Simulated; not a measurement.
Runs of the program on AsRu. Symmetry: Pnma, No. 62, orthorhombic system. Conventional cell: a = 5.732 Å, b = 3.343 Å, c = 6.369 Å, α = 90.00°, β = 90.00°, γ = 90.00°. Ru (site symmetry m) is surrounded by 6 As at 2.44 to 2.60 Å. As (site symmetry m) has 6 Ru at 2.44 to 2.60 Å as nearest neighbours. The cell is a database's computed one.

```csv
task,level,U,cell,points for each segment of the path,hubbard projectors,double counting,gap on the mesh (eV),pressure (GPa),largest force (eV/Å)
band structure,PBEsol,-,as given,10,-,-,none,(c),0.14
band structure,PBEsol+U,Ru d U = 5 eV,as given,10,ortho-atomic (the default),fll (the default),none,-5.7,0.45
band structure,PBEsol+U,Ru d U = 3 eV,as given,10,ortho-atomic (the default),fll (the default),none,-5.6,0.23
band structure,PBEsol+U,Ru d U = 4 eV,as given,10,ortho-atomic (the default),fll (the default),none,-5.7,0.34
band structure,PBEsol+U,Ru d U = 1 eV,as given,10,ortho-atomic (the default),fll (the default),none,-4.7,0.05
relaxation of cell and atoms,PBEsol,-,relaxed,-,-,-,none,0.0,-
band structure,PBEsol+U,Ru d U = 8 eV,as given,10,ortho-atomic (the default),fll (the default),none,(b),0.78
band structure,PBEsol+U,Ru d U = 6 eV,as given,10,ortho-atomic (the default),fll (the default),none,-5.4,(a)
band structure,PBEsol+U,Ru d U = 2 eV,as given,10,ortho-atomic (the default),fll (the default),none,-5.2,0.11
```

Alike in all rows: potentials or basis built-in PAW; no spin polarisation; k mesh 5 × 8 × 4; cutoff (eV) 420; smearing fermi-dirac 0.05 eV.

**Question.** Fill in the values left out.

**Answer.** (a) 0.55; (b) -4.0; (c) -4.1.

Caveats: the PAW data sets come from PBE, with cores solved anew for the run's functional, which leaves a small shift of forces and pressure; U without spin polarisation on a metal has little footing (some runs); the U is typed as a test and isn't derived for this compound (some runs); the plane-wave basis is chosen anew once the cell has moved, so the energies of steps on either side of that aren't comparable (some runs).

A k mesh can miss the band edges, and the runs leave out spin-orbit coupling on As, Ru.

A gap of «none» marks a metal or a gap under the smearing width.

Not every run made on this cell is shown here.

Wall-clock times with 8 atoms in the input: PBEsol+U band structure (7 runs), 22 to 30 s each on 4 threads of Arm Neoverse V1; PBEsol band structure, 25 s on 4 threads of Arm Neoverse V1; PBEsol cell relaxation, 47 s on 4 threads of Arm Neoverse V2. Launch command: `dft run input.yaml --threads 4 --pin off --max-ram 11264MiB --backend cpu --events-out ev --progress --plain --runs-dir out`. The times give a sense of scale, and aren't a controlled comparison. The hosts were shared, so the times are rough. The program was a development build.
